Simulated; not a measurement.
## BaAs2Pd2, space group I4/mmm: a scan of one input key

Computed with an electronic-structure code, Python API.

`baas2pd2.py`:
```python
# -*- coding: utf-8 -*-
"""Editing single keys of the input for BaAs2Pd2."""

import dft as az

structure = (
    az.Lattice.from_parameters(6.234329, 6.234329, 6.234329, alpha=137.38252, beta=137.38252, gamma=61.85003)
    .atom("Ba", (0.0, 0.0, 0.0))
    .atom("As", (0.631932, 0.631932, 0.0))
    .atom("As", (0.368068, 0.368068, 0.0))
    .atom("Pd", (0.25, 0.75, 0.5))
    .atom("Pd", (0.75, 0.25, 0.5))
)

calculation = (
    structure.calculation()
    .functional("PBEsol")
    .kpoints(spacing=0.29)
    .occupations("Fermi-Dirac")
    .band_table()
)
typed = calculation.input()
rows = []
for value in [0.0001, 1e-06, 1e-08]:
    edited = typed.set(az.key.scf.convergence.dr2_threshold, value)
    data = az.Session.from_dict(edited).plan().execute().report
    rows.append((value, data["free_energy_ev"], data["n_iterations"], len(data["eigenvalues_ev"][0]) if "eigenvalues_ev" in data else 0))
for row in rows:
    print("; ".join(f"{name} = {round(v, 4) if isinstance(v, float) else v}" for name, v in zip(["threshold eV", "F eV", "iterations", "bands listed"], row)))
```

Running `python baas2pd2.py` prints:
```text
DeckWarning: basis.ecutwfc = 420 eV, auto-derived from the records' recommended cutoffs: set by Ba (normal level)
threshold eV = 0.0001; F eV = -29305.8146; iterations = 6; bands listed = 46
threshold eV = 0.0; F eV = -29305.8146; iterations = 7; bands listed = 46
threshold eV = 0.0; F eV = -29305.8146; iterations = 10; bands listed = 46
```
(Warnings from the package without file and line, repeats left out.)

What to keep in mind:
- Absolute energies stand on the zero of these potentials, so only differences at equal settings mean something. A total without «per atom» is that of the cell as typed.
- The mesh is modest for a metal, so energies can be off by several to tens of meV an atom and pressures by half a GPa or more; differences at equal mesh fare better.
- The structure comes from a database of computed cells and needn't be a stable or known phase.
- Timing: 42 s on 1 thread of Intel(R) Xeon(R) Processor @ 2.70GHz (shared host), peak memory 0.58 GiB.
